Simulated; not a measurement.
## CdS with Ag replacing Cd: gradients before and after relaxing the atoms

Start: a supercell of CdS (zinc blende type, F-43m) built from an entry of the Crystallography Open Database (COD), with all atoms left at the host's positions.

```xyz
54
Lattice="0.0000 8.7495 8.7495 8.7495 0.0000 8.7495 8.7495 8.7495 0.0000" Properties=species:S:1:pos:R:3 pbc="T T T"
Ag    0.0000    0.0000    0.0000
Cd    2.9165    2.9165    0.0000
Cd    5.8330    5.8330    0.0000
Cd    2.9165    0.0000    2.9165
Cd    5.8330    2.9165    2.9165
Cd    8.7495    5.8330    2.9165
Cd    5.8330    0.0000    5.8330
Cd    8.7495    2.9165    5.8330
Cd   11.6660    5.8330    5.8330
Cd    0.0000    2.9165    2.9165
Cd    2.9165    5.8330    2.9165
Cd    5.8330    8.7495    2.9165
Cd    2.9165    2.9165    5.8330
Cd    5.8330    5.8330    5.8330
Cd    8.7495    8.7495    5.8330
Cd    5.8330    2.9165    8.7495
Cd    8.7495    5.8330    8.7495
Cd   11.6660    8.7495    8.7495
Cd    0.0000    5.8330    5.8330
Cd    2.9165    8.7495    5.8330
Cd    5.8330   11.6660    5.8330
Cd    2.9165    5.8330    8.7495
Cd    5.8330    8.7495    8.7495
Cd    8.7495   11.6660    8.7495
Cd    5.8330    5.8330   11.6660
Cd    8.7495    8.7495   11.6660
Cd   11.6660   11.6660   11.6660
S     1.4582    1.4582    1.4582
S     4.3747    4.3747    1.4582
S     7.2912    7.2912    1.4582
S     4.3747    1.4582    4.3747
S     7.2913    4.3747    4.3747
S    10.2078    7.2912    4.3747
S     7.2912    1.4582    7.2912
S    10.2078    4.3747    7.2912
S    13.1242    7.2912    7.2912
S     1.4582    4.3747    4.3747
S     4.3747    7.2913    4.3747
S     7.2912   10.2078    4.3747
S     4.3747    4.3747    7.2913
S     7.2913    7.2913    7.2913
S    10.2078   10.2078    7.2913
S     7.2912    4.3747   10.2078
S    10.2078    7.2913   10.2078
S    13.1242   10.2078   10.2078
S     1.4582    7.2912    7.2912
S     4.3747   10.2078    7.2912
S     7.2912   13.1242    7.2912
S     4.3747    7.2912   10.2078
S     7.2913   10.2078   10.2078
S    10.2078   13.1242   10.2078
S     7.2912    7.2912   13.1242
S    10.2078   10.2078   13.1242
S    13.1242   13.1242   13.1242
```

Atoms are numbered from 1 in the order listed; like atoms form one site, named after its first atom.

All values are calculated (DFT, PBE, plane waves and PAW, scalar-relativistic, 420 eV cutoff, Γ-centred 2×2×2 k-points, Fermi–Dirac smearing 0.01 eV, cell charge -1), not measured.

The largest force at the start is 0.34 eV/Å. Relaxing the ions at fixed cell moves them by 0.046 Å at most (atom 6, Cd) and 0.023 Å rms.

```csv
site,atom,moved (Å),first shell before,first shell after,V_zz before (10²¹ V/m²),η before
Ag,1,0.000,4 S at 2.53 Å,4 S at 2.51 Å,0.00,–
Cd2,2,0.046,4 S at 2.53 Å,4 S at 2.48–2.54 Å,-1.59,0.43
Cd5,5,0.012,4 S at 2.53 Å,4 S at 2.53–2.54 Å,0.42,0.00
Cd9,9,0.007,4 S at 2.53 Å,4 S at 2.53 Å,0.32,0.00
Cd15,15,0.014,4 S at 2.53 Å,4 S at 2.53 Å,-0.27,0.71
S28,28,0.013,"1 Ag at 2.53 Å, 3 Cd at 2.53 Å","3 Cd at 2.48 Å, 1 Ag at 2.51 Å",-3.55,0.00
S29,29,0.006,4 Cd at 2.53 Å,4 Cd at 2.53 Å,-0.94,0.31
S33,33,0.009,4 Cd at 2.53 Å,4 Cd at 2.53–2.54 Å,0.50,0.10
S41,41,0.001,4 Cd at 2.53 Å,4 Cd at 2.53–2.54 Å,-0.045,0.00
```

**Question.** How do the gradients change?

**Answer.** 

| site | atom | V_zz after | η after | change of V_zz |
| --- | --- | --- | --- | --- |
| Ag | 1 | 0.00 | – | 0.00 |
| Cd2 | 2 | -3.06 | 0.25 | -1.47 |
| Cd5 | 5 | 0.71 | 0.00 | +0.29 |
| Cd9 | 9 | 0.48 | 0.00 | +0.16 |
| Cd15 | 15 | 0.57 | 0.96 | – |
| S28 | 28 | -3.28 | 0.00 | +0.27 |
| S29 | 29 | -0.47 | 0.92 | +0.47 |
| S33 | 33 | -0.38 | 0.82 | – |
| S41 | 41 | -0.12 | 0.00 | -0.07 |

The largest change of V_zz along a kept axis is on Cd2, from -1.59 to -3.06. In per cent, |V_zz| changes by +93 on Cd, -50 to -8 on S (all sites that start above 0.5, bar those whose gradient vanishes or changes sign or whose main axis turns by over 40°). Where |V_zz| stays above 0.1 and the axes keep their order, η moves most on S29, from 0.31 to 0.92. On S33, Cd15 the largest principal value lies along another axis in the second run, so the two V_zz can't be compared directly. Other sites without a gradient aren't listed.

The defect repeats with the cell of 54 atoms, so it feels its images: sites between two images don't show the values beside a lone defect, and zeros or small values of η there can come from the images' arrangement. A uniform background compensates the cell's charge. Without spin–orbit coupling (the program notes it for Ag and Cd) the gradients can shift by some per cent, and by up to a factor of two, as the program warns.
Before: With a gap of 0.6 eV on this mesh, small gradients can still move by 0.1 × 10²¹ V/m² or more as the k-mesh gets denser. The neighbours have not yet relaxed around the defect (largest force 0.34 eV/Å), so a real crystal will differ.
After: The relaxation keeps the site symmetry -43m of the start, so the impurity can't leave its site; a start off the site could end lower. With a gap of 0.8 eV on this mesh, small gradients can still move by 0.1 × 10²¹ V/m² or more as the k-mesh gets denser.

Timing: of two timed runs behind this (inputs of 54 atoms), the shorter took 54 s of wall time and the longer 96 s, on 4 threads of Arm Neoverse V2. Launch command: `dft run input.yaml --threads 4 --pin off --max-ram 8192MiB --backend cpu --events-out ev --progress --plain --runs-dir out`. The machines were shared, so the times are rough. The program was a development build.
